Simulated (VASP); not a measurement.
# From VASP inputs to the unnamed code: HCl (database structure)

INCAR

```
EDIFF = 1E-7
ALGO = Normal
NELM = 120
IBRION = -1
METAGGA = R2SCAN
LASPH = .TRUE.
SIGMA = 0.01
NBANDS = 11
LELF = .TRUE.
ENCUT = 520
PREC = Accurate
LCHARG = .TRUE.
ISMEAR = 0
LREAL = .FALSE.
LWAVE = .FALSE.
ISIF = 2
NSW = 0
```

KPOINTS

```
KPOINTS created by Atomic Simulation Environment
0
Gamma
10 10 10
0 0 0
```

KPOINTS_OPT

```
special points
9
Reciprocal
0.0000000000 0.0000000000 0.0000000000 1
0.5000000000 0.5000000000 -0.5000000000 1
0.3890460711 0.6109539289 -0.3890460711 1
-0.3890460711 0.3890460711 0.3890460711 1
0.3892167847 -0.3892167847 0.3892167847 1
0.6107832153 0.3892167847 -0.3892167847 1
0.0000000000 0.5000000000 0.0000000000 1
0.2500000000 0.2500000000 0.2500000000 1
0.5000000000 0.0000000000 0.0000000000 1
```

POSCAR

```
H  Cl
 1.0000000000000000
    -1.9180211651076016    1.9191982273273851    2.5718405445334764
     1.9180211651076016   -1.9191982273273851    2.5718405445334764
     1.9180211651076016    1.9191982273273851   -2.5718405445334764
 H   Cl
   1   1
Cartesian
  0.0000000000000000  0.0000000000000001  3.6462599278314265
  0.0000000000000001  0.0000000000000000  4.9334001287322513
```

VASP ran with the recommended PBE PAW datasets (8 valence electrons in the cell).

Problem. Translate these files to an unnamed-code input.

Solution. 

```yaml
crystal:
  lattice:
    - [-1.9180211651, 1.9191982273, 2.5718405445]
    - [1.9180211651, -1.9191982273, 2.5718405445]
    - [1.9180211651, 1.9191982273, -2.5718405445]
  atoms:
    - { symbol: H, position: [0.7088814148, 0.7088814148, 0.0] }
    - { symbol: Cl, position: [0.9591185852, 0.9591185852, 0.0] }
kpoints:
  mp_grid: { grid: [10, 10, 10] }
  band_path:
    path:
      - [0.0, 0.0, 0.0]
      - [0.5, 0.5, -0.5]
      - [0.3890460711, 0.6109539289, -0.3890460711]
      - [-0.3890460711, 0.3890460711, 0.3890460711]
      - [0.3892167847, -0.3892167847, 0.3892167847]
      - [0.6107832153, 0.3892167847, -0.3892167847]
      - [0.0, 0.5, 0.0]
      - [0.25, 0.25, 0.25]
      - [0.5, 0.0, 0.0]
    npoints: 1
hamiltonian:
  xc: r2scan
scf:
  occupations: { method: fixed }
  n_extra_bands: 4
output:
  forces: true
  stress: true
  eigenvalues: true
```

Other inputs would serve too.

```csv
,VASP,unnamed code
gap between bands v and c,5.93 eV,5.90 eV
least direct gap,5.93 eV,5.91 eV
pressure,0.2 GPa,0.5 GPa
largest force,0.12 eV/Å,0.04 eV/Å
```

Each program uses its own PAW datasets. VASP's cell holds 8 valence electrons and the unnamed code's 8. The unnamed code's stress includes a Pulay correction; VASP's doesn't.

The r2SCAN single point behind this (2 atoms in its input) took 3.5 min (wall time) on one MPI rank of Intel Xeon Platinum 8488C. Command: `mpirun -np 1 vasp_std`. The host was shared with other jobs.
